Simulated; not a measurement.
# ZnO (zincite) (P6_3mc): further runs

The runs below take ZnO (zincite) through relaxation of cell and atoms, single point, with RPBE+D3(BJ), exchange-only PBE, PBE.

All numbers are computed with an electronic-structure code; they aren't measurements. Logs are shortened: lines on timing, memory, paths and dates and some standing lists are left out, and cuts for length are marked.

**The experiment to reproduce.**

From “Electronic structure of alkaline earth and post-transition metal oxides”, 2009, arxiv:0908.1581, for a bulk crystal of ZnO: band gap 3.37 eV.

The results are compared with them further down.

**1. The structure**

Symmetry: P6_3mc, No. 186, hexagonal system. The conventional cell has a = 3.249 Å, b = 3.249 Å, c = 5.206 Å, α = 90.00°, β = 90.00°, γ = 120.00°. Around Zn (site symmetry 3m) lie 4 O at 1.97 to 1.98 Å. Around O (site symmetry 3m) lie 4 Zn at 1.97 to 1.98 Å.

**2. Relaxation of cell and atoms, RPBE+D3(BJ)**

input.yaml

```yaml
crystal:
  lattice:
    - [3.249308, 0.0, 0.0]
    - [-1.624654, 2.8139832727, 0.0]
    - [0.0, 0.0, 5.205709]
  atoms:
    - { symbol: Zn, position: [0.6666666667, 0.3333333333, 0.0] }
    - { symbol: Zn, position: [0.3333333333, 0.6666666667, 0.5] }
    - { symbol: O, position: [0.3333333333, 0.6666666667, 0.87901] }
    - { symbol: O, position: [0.6666666667, 0.3333333333, 0.37901] }
hamiltonian:
  xc: rpbe
  pseudopotentials: { kind: paw }
  dispersion: d3bj
kpoints:
  mp_grid: { grid: [9, 9, 5] }
scf:
  occupations: { method: fermi_dirac, width: 0.05 }
output:
  forces: true
  stress: true
relax:
  f_tol: 0.01
  max_steps: 40
  cell: { stress_tol: 0.05 }
```

Potentials or basis: built-in PAW.

Launch:

```console
dft run input.yaml --threads 2 --pin off --max-ram 5120MiB --backend cpu --events-out ev --progress --plain --runs-dir out
```

What it wrote:

```text
Warning: RAYON_NUM_THREADS=2 ignored (pool sized by the plan → 2); use --threads N
Engine: dft, x86_64-unknown-linux-gnu
Pseudopotentials: kind: paw
Pseudopotential: Zn, paw, valence charge 12, recommended cutoff 420 eV (normal), Zn.paw
Pseudopotential: O, paw, valence charge 6, recommended cutoff 420 eV (normal), O.paw
Functional definition: RPBE
  parameter kappa = 0.804
  parameter beta = 0.06672455060314922
  exchange = rpbe_x(kappa = kappa, mu = beta*pi^2/3)
  correlation = pbe_c(beta = beta)
Crystal: 4 atoms, lattice volume = 47.598 Å³
Basis set: ecut = 420 eV, 941 PW (Γ), exchange–correlation on 48×48×72 points (8 copies of the dense FFT grid, shifted against one another)
Bands: 22, of which v1, the nominal top of the filled ones, is band 18 counted from 1 (17 counted from 0)
Symmetry: 12 space group operations
Space group: P63mc (ITA 186), of the structure as read, at distance tolerance 3.6e-5 Å
k-points: 36 of 405 (time reversal used)
Non-local potential: Zn, projectors of the file, l = 0: 2, l = 1: 2, l = 2: 3, l = 3: 1
Non-local potential: O, projectors of the file, l = 0: 2, l = 1: 2, l = 2: 1
PAW form: soft (Blöchl's): semilocal exchange-correlation on the pseudo side does not see the compensation charge
PAW frozen core: Zn, regenerated for the run's functional, and the local potential with it (the file was generated under x = pbe(κ = 0.804, μ = 0.2195149727645171), c = pbe(β = 0.06672455060314922))
PAW frozen core: O, regenerated for the run's functional, and the local potential with it (the file was generated under x = pbe(κ = 0.804, μ = 0.2195149727645171), c = pbe(β = 0.06672455060314922))
PAW one-centre angular grid: Zn, 590 points (default); XC on 64 Gauss nodes
PAW one-centre angular grid: O, 110 points (default); XC on 64 Gauss nodes
Initial density: superposition of atomic densities (neutral atoms: chi_scale 0, normalization atom), corrected by the library's trained network
Initial wavefunctions: pseudopotential atomic-orbital guess
Functional: x = rpbe, c = pbe(β = 0.06672455060314922)
SCF iter   1: F=—  HF=-7791.268056 eV  |F-HF|=—  |Δ(HF+E_count)|=         —  Δρ=6.60e-3  dr2=1.42e-2  ethr=1.77e-3  ⟨swp⟩=6.1  Hψ=3570  notcnv=0
preconditioner: auto → Resta (q_TF=auto, 2.604 Å⁻¹)  ε∞=7.3  [insulator: Δε(μ)=0.966 eV  Ē_g=12.845 eV  σ=0.050 eV  W_gap=1.00  n_scr=22 (ndim 8)  ℏωp=32.3 eV  f_vac=0.035  D(μ)=0.00/eV (n_scr^D=0)  ε∞_Penn≈7.3]
SCF iter   2: F=—  HF=-7791.265103 eV  |F-HF|=—  |Δ(HF+E_count)|=   2.95e-3  Δρ=1.63e-3  dr2=8.33e-4  ethr=3.95e-5  ⟨swp⟩=2.0  Hψ=1799  notcnv=0
SCF iter   3: F=—  HF=-7791.264894 eV  |F-HF|=—  |Δ(HF+E_count)|=   2.09e-4  Δρ=1.38e-3  dr2=5.66e-4  ethr=2.31e-6  ⟨swp⟩=2.0  Hψ=1368  notcnv=0
SCF iter   4: F=—  HF=-7791.264910 eV  |F-HF|=—  |Δ(HF+E_count)|=   1.68e-5  Δρ=5.61e-4  dr2=2.09e-4  ethr=1.57e-6  ⟨swp⟩=2.0  Hψ=1368  notcnv=0
SCF iter   5: F=—  HF=-7791.264890 eV  |F-HF|=—  |Δ(HF+E_count)|=   1.99e-5  Δρ=1.68e-4  dr2=1.67e-5  ethr=5.80e-7  ⟨swp⟩=2.6  Hψ=1261  notcnv=0
SCF iter   6: F=—  HF=-7791.264963 eV  |F-HF|=—  |Δ(HF+E_count)|=   7.27e-5  Δρ=3.65e-5  dr2=5.56e-7  ethr=4.64e-8  ⟨swp⟩=2.0  Hψ=1441  notcnv=0
SCF iter   7: F=-7791.264965 eV  HF=-7791.264965 eV  |F-HF|=2.85e-7  |Δ(HF+E_count)|=   1.48e-6  Δρ=1.35e-5  dr2=9.16e-8  ethr=2.78e-10  ⟨swp⟩=4.2  Hψ=2954  notcnv=0
SCF 1 converged in 7 iterations: F = -7791.264965 eV  dr2 = 9.16e-8
relax step   1: F+E_penalty+E_count = -7791.26496491 eV  Δ(F+E_penalty+E_count) = +0.000e0 eV  max|allowed force component| = 8.862e-2 eV/Å  Δτ_max = 0.0000 Å  P = -5.642 GPa  Ω = 47.598 Å³  (7 SCF iters, dr2 threshold 1.00e-7 eV, accepted)
[... 72 lines left out ...]
SCF iter   4: F=—  HF=-7791.301324 eV  |F-HF|=—  |Δ(HF+E_count)|=   2.03e-8  Δρ=2.95e-6  dr2=2.99e-9  ethr=4.75e-11  ⟨swp⟩=2.0  Hψ=1393  notcnv=0
SCF iter   5: F=—  HF=-7791.301324 eV  |F-HF|=—  |Δ(HF+E_count)|=   3.34e-9  Δρ=1.64e-6  dr2=8.10e-10  ethr=8.31e-12  ⟨swp⟩=2.0  Hψ=1369  notcnv=0
SCF iter   6: F=—  HF=-7791.301324 eV  |F-HF|=—  |Δ(HF+E_count)|=   1.80e-9  Δρ=9.98e-7  dr2=3.10e-10  ethr=2.25e-12  ⟨swp⟩=2.0  Hψ=1441  notcnv=0
SCF iter   7: F=-7791.301324 eV  HF=-7791.301324 eV  |F-HF|=8.19e-12  |Δ(HF+E_count)|=  2.46e-10  Δρ=1.20e-7  dr2=5.33e-12  ethr=1.00e-12  ⟨swp⟩=3.0  Hψ=3453  notcnv=0
SCF 8 converged in 7 iterations: F = -7791.301324 eV  dr2 = 5.33e-12
relax step   8: F+E_penalty+E_count = -7791.30132389 eV  Δ(F+E_penalty+E_count) = +2.570e-4 eV  max|allowed force component| = 1.124e-3 eV/Å  Δτ_max = 0.0000 Å  P = -0.013 GPa  Ω = 45.686 Å³  stress off target by 1.97e-2 GPa  SCF on the basis re-selected at this cell (its energy is not comparable with the rows above)  (7 SCF iters)
basis re-selected at this cell: Δ(F+E_penalty+E_count) = +2.570e-4 eV, ΔP = -0.005 GPa vs the last step (what re-selecting the basis moved, of the pressure what is left beyond the Pulay correction that the steps carried, after the strain that the cell walked since its last selection, with what the two solves' SCF thresholds leave and, on support functions, any second-order correction that the steps lacked; it is no measure of the basis error at this ecutwfc). This SCF's stress stands 1.97e-2 GPa from its target on what of the cell is left free (relax.cell.stress_tol is 5.00e-2 GPa) and its largest allowed force component is 1.12e-3 eV/Å (relax.f_tol is 1.00e-2 eV/Å): within both
SCF converged after 7 iterations
Free energy (F): -7791.301324 eV
Harris-Foulkes:  -7791.301324 eV  (|F-HF|=8.19e-12)
Internal energy: -7791.301323 eV  (E = F + TS)
E sigma→0 (E₀):  -7791.301323 eV
Entropy (-TS):   -0.000001 eV (-0.000 meV/atom)
Fermi energy:    8.551101 eV
--- Per-component energies (eV) ---
  E_band       = 89.723427
  E_kinetic    = 615.152951
  E_local      = -3942.994330  (includes V_loc(G=0)·N_el)
  E_nonlocal   = 1334.318944
  E_hartree    = 1625.716334
  E_xc         = -422.456113
  E_vxc        = -290.691816  (∫ρ·V_xc dr)
  E_paw        = -3993.945594  (= ΣΔE_a)
  E_vpaw       = -877.499082  (= ΣTr[D̂ρ^β])
  E_aug_tail   = 0.004159  (compensation charges beyond the density's cutoff)
  E_ewald      = -3003.368428
  E_disp       = -3.539453  (pairwise vdW)
  E_core_change = -0.189792  (= ΣΔE_core)
  E_smearing   = -0.000001  (= −TS)
  E_closure    = -0.000000  (closes the sum)
  Σ components = -7791.301324   (vs F -7791.301324, Δ=0.00e0)
--- Forces (eV/Å), atoms counted from 1 ---
  atom   1  Zn     0.00000000    -0.00000000    -0.00112384
  atom   2  Zn    -0.00000000     0.00000000    -0.00112384
  atom   3  O     -0.00000000    -0.00000000     0.00112497
  atom   4  O     -0.00000000     0.00000000     0.00112497
  max |Σ_I F_I| component: 2.28e-6 eV/Å
--- Stress (GPa, compression-positive) ---
       -0.019691       0.000000       0.000000
        0.000000      -0.019691      -0.000000
        0.000000      -0.000000       0.000218
  P = ⅓ Tr σ = -0.0131 GPa (-0.131 kbar)
--- Relaxed structure (6 steps of the walk, 6 accepted, 2 SCFs on fresh bases) ---
  F+E_penalty+E_count = -7791.30132389 eV   max|allowed force component| = 1.124e-3 eV/Å   (the final SCF, on the basis selected at the relaxed cell)
  cell:  # Å, volume = 45.6856 Å³
    - [3.2079207382460266, -3.45353558175234e-33, 0.0]
    - [-1.6039603691230133, 2.77814085264799, -1.457814015536011e-18]
    - [-3.688601031319551e-34, -2.6968730107956246e-18, 5.126267803021895]
  atoms:
    - { symbol: Zn, position: [0.6666666666666667, 0.3333333333333333, -0.0016511442857739653] }
    - { symbol: Zn, position: [0.3333333333333333, 0.6666666666666666, 0.49834885571422616] }
    - { symbol: O, position: [0.3333333333333333, 0.6666666666666666, 0.880661144285774] }
    - { symbol: O, position: [0.6666666666666667, 0.3333333333333333, 0.380661144285774] }
```

Wall time 8.2 s (2 threads of Intel Xeon 6975P-C (Granite Rapids), shared host); peak memory 0.39 GiB.

Results:

| Property | Result |
| --- | --- |
| Free energy | -7791.3013 eV |
| Relaxed volume | 11.42 Å³/atom |
| Relaxed cell | a = 3.208 Å, b = 3.208 Å, c = 5.126 Å, α = 90.00°, β = 90.00°, γ = 120.00° |
| Space group after relaxing (to 0.05 Å) | P6_3mc (No. 186) |
| Energy gained by relaxing | 9.1 meV/atom |
| Ionic steps | 8 |
| Pressure after relaxing | 0.0 GPa |
| Band gap on the k mesh | 0.96 eV |

The path:
```
step  energy change (eV)  largest force (eV/Å)  volume (Å³)
   1              0.0000                0.0886        47.60
   2             -0.0302                0.0713        46.64
   3             -0.0430                0.0207        45.68
   4             -0.0431                0.0150        45.70
   5             -0.0430                0.0008        45.75
   6             -0.0363                0.0007        45.75
   7             -0.0366                0.0012        45.69
   8             -0.0364                0.0011        45.69
```

Final structure:
```yaml
crystal:
  lattice:
    - [3.20792, 0.00000, 0.00000]
    - [-1.60396, 2.77814, 0.00000]
    - [0.00000, 0.00000, 5.12627]
  atoms:
    - { symbol: Zn, position: [0.66667, 0.33333, 0.99835] }
    - { symbol: Zn, position: [0.33333, 0.66667, 0.49835] }
    - { symbol: O, position: [0.33333, 0.66667, 0.88066] }
    - { symbol: O, position: [0.66667, 0.33333, 0.38066] }
```

Caveat: odd divisions of the mesh miss points on the zone boundary, where band edges often lie, so the gap on the mesh can be too wide; the plane-wave basis is chosen anew once the cell has moved, so the energies of steps on either side of that aren't comparable; the pressure holds a Pulay correction of +0.7 GPa for the finite cutoff; the PAW data sets come from PBE, with cores solved anew for the run's functional, which leaves a small shift of forces and pressure.

**3. Relaxation of cell and atoms, exchange-only PBE**

input.yaml, as its differences from that of step 2:

```diff
@@ -11,5 +11,4 @@
 hamiltonian:
-  xc: rpbe
+  xc: { exchange: pbe, correlation: none }
   pseudopotentials: { kind: paw }
-  dispersion: d3bj
 kpoints:
```

Potentials or basis: built-in PAW.

Launch:

```console
dft run input.yaml --threads 2 --pin off --max-ram 5120MiB --backend cpu --events-out ev --progress --plain --runs-dir out
```

Run time: 11 s. Hardware: 2 threads of Intel Xeon 6975P-C (Granite Rapids), shared host; peak memory 0.4 GiB.

It converged, with:

* Free energy: -7680.2041 eV
* Relaxed volume: 13.90 Å³/atom
* Relaxed cell: a = 3.410 Å, b = 3.410 Å, c = 5.523 Å, α = 90.00°, β = 90.00°, γ = 120.00°
* Space group after relaxing (to 0.05 Å): P6_3mc (No. 186)
* Energy gained by relaxing: 112.6 meV/atom
* Ionic steps: 10
* Pressure after relaxing: 0.0 GPa
* Band gap on the k mesh: 0.63 eV

The path:
```tsv
step	energy change (eV)	largest force (eV/Å)	volume (Å³)
1	0.0000	0.0783	47.60
2	-0.3062	0.0377	51.21
3	-0.3825	0.0336	54.19
4	-0.3826	0.0270	54.77
5	-0.3825	0.0056	54.82
6	-0.3825	0.0000	54.82
7	-0.4466	0.0009	54.82
8	-0.4471	0.0010	55.51
9	-0.4468	0.0008	55.61
10	-0.4503	0.0005	55.61
```

Final structure:
```
Zn O
1.0
     3.40989    0.00000    0.00000
    -1.70495    2.95305    0.00000
     0.00000    0.00000    5.52280
Zn O
2 2
Direct
  0.66667 0.33333 0.00035
  0.33333 0.66667 0.50035
  0.33333 0.66667 0.87866
  0.66667 0.33333 0.37866
```

Caveat: the volume moved by over 15 %; odd divisions of the mesh miss points on the zone boundary, where band edges often lie, so the gap on the mesh can be too wide; the plane-wave basis is chosen anew once the cell has moved, so the energies of steps on either side of that aren't comparable; the pressure holds a Pulay correction of +0.6 GPa for the finite cutoff; the volume moved by +17 % from the deposited cell, more than functionals usually miss; the PAW data sets come from PBE, with cores solved anew for the run's functional, which leaves a small shift of forces and pressure.

**4. Single point, PBE**

input.yaml, as its differences from that of step 3:

```diff
@@ -11,3 +11,3 @@
 hamiltonian:
-  xc: { exchange: pbe, correlation: none }
+  xc: pbe
   pseudopotentials: { kind: paw }
@@ -17,2 +17,4 @@
   occupations: { method: fermi_dirac, width: 0.05 }
+basis:
+  ecutwfc: "250 eV"
 output:
@@ -20,5 +22,2 @@
   stress: true
-relax:
-  f_tol: 0.01
-  max_steps: 40
-  cell: { stress_tol: 0.05 }
+  eigenvalues: true
```

Launch:

```console
dft run input.yaml --threads 2 --pin off --max-ram 5120MiB --backend cpu --events-out ev --progress --plain --runs-dir out
```

Run time: 0.61 s. Hardware: 2 threads of Intel Xeon 6975P-C (Granite Rapids), shared host; peak memory 0.32 GiB.

Results (log left out):

- Free energy: -7768.1687 eV
- Pressure: 9.9 GPa
- Largest force: 0.105 eV/Å
- Band gap on the k mesh: 0.62 eV, direct

Forces in eV/Å, atoms in the order of the input:
```
Zn   0.000  0.000 -0.105
Zn   0.000  0.000 -0.105
O    0.000  0.000  0.105
O    0.000  0.000  0.105
```

Stress tensor (GPa, compression positive):
```
 9.42  0.00  0.00
 0.00  9.42  0.00
 0.00  0.00 10.87
```

Levels at points of the mesh, in eV from the valence-band top:
```tsv
k point	band 14	band 15	band 16	band 17	band 18	band 19	band 20	band 21	band 22
(0.00, 0.00, 0.00)	-1.01	-1.01	0.00	0.00	0.00	0.62	5.10	8.18	12.89
```

Caveat: odd divisions of the mesh miss points on the zone boundary, where band edges often lie, so the gap on the mesh can be too wide; the pressure holds a Pulay correction of +103.2 GPa for the finite cutoff; the cutoff lies under the one recommended for these potentials.

**5. Summary**

| task | level | cell | cutoff (eV) | gap on the mesh (eV) | pressure (GPa) | relaxed volume (Å³/atom) |
| --- | --- | --- | --- | --- | --- | --- |
| relaxation of cell and atoms | RPBE+D3(BJ) | relaxed | 420 | 0.96 | 0.0 | 11.42 |
| relaxation of cell and atoms | exchange-only PBE | relaxed | 420 | 0.63 | 0.0 | 13.90 |
| single point | PBE | as given | 250 | 0.62 | 9.9 | - |

Alike in all rows: potentials or basis built-in PAW; no spin polarisation; k mesh 9 × 9 × 5; smearing fermi-dirac 0.05 eV.

Caveats: odd divisions of the mesh miss points on the zone boundary, where band edges often lie, so the gap on the mesh can be too wide; the plane-wave basis is chosen anew once the cell has moved, so the energies of steps on either side of that aren't comparable (some runs); the PAW data sets come from PBE, with cores solved anew for the run's functional, which leaves a small shift of forces and pressure (some runs); the volume moved by over 15 % (some runs); the volume moved by +17 % from the deposited cell, more than functionals usually miss (some runs); the pressure holds a Pulay correction of +103.2 GPa for the finite cutoff (some runs); the cutoff lies under the one recommended for these potentials (some runs).

Absolute energies hang on the potentials; compare differences alone.

**6. Comparison with measurements**

Step 4. A measured gap of ZnO is 3.37 eV (quoted in “Electronic structure of alkaline earth and post-transition metal oxides”, 2009, arxiv:0908.1581); the calculated 0.62 eV misses it by -2.75 eV. So large a miss can be the level of theory's own, or it may mean another phase, state or a wrong row. The value is that of PBE, without temperature or zero-point motion. Semilocal functionals fall short of measured gaps as a rule.
